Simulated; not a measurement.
Input and command of a calculation (plane waves; scalar-relativistic PAW potentials unless the input names others):

```yaml
crystal:
  lattice:
    - [0.0, 2.9800342037, 2.9800342037]
    - [2.9800342037, 0.0, 2.9800342037]
    - [2.9800342037, 2.9800342037, 0.0]
  atoms:
    - { symbol: In, position: [0.0, 0.0, 0.0] }
    - { symbol: P, position: [0.7751674964, 0.7248325036, 0.6744975109] }
basis:
  ecutwfc: "20 eV"
kpoints:
  mp_grid: { grid: [10, 10, 10] }
hamiltonian:
  xc: pbe
scf:
  occupations: { method: gaussian, width: 0.05 }
  max_iter: 50
output:
  forces: true
  eigenvalues: true
  stress: true
```

```bash
dft run input.yaml --threads 2 --pin off --max-ram 5120MiB --backend cpu --events-out ev --progress --plain --runs-dir out
```

Problem. Will this input run?

Solution. The program refuses it, because of a cutoff far too low (basis.ecutwfc: 420 → "20 eV"). With the sound run's settings it is accepted.

Abridged log:
```
Error: inconsistent input (basis.ecutwfc, kpoints): the smallest per-k basis holds n_pw = 6 plane waves (k-point 51, counted from 0 among those solved) but the deck needs at least 10 band(s) per channel, and no run solves more bands than the smallest per-k basis has plane waves; raise basis.ecutwfc until the smallest per-k basis, which caps the automatic band count, holds at least 10 plane waves
```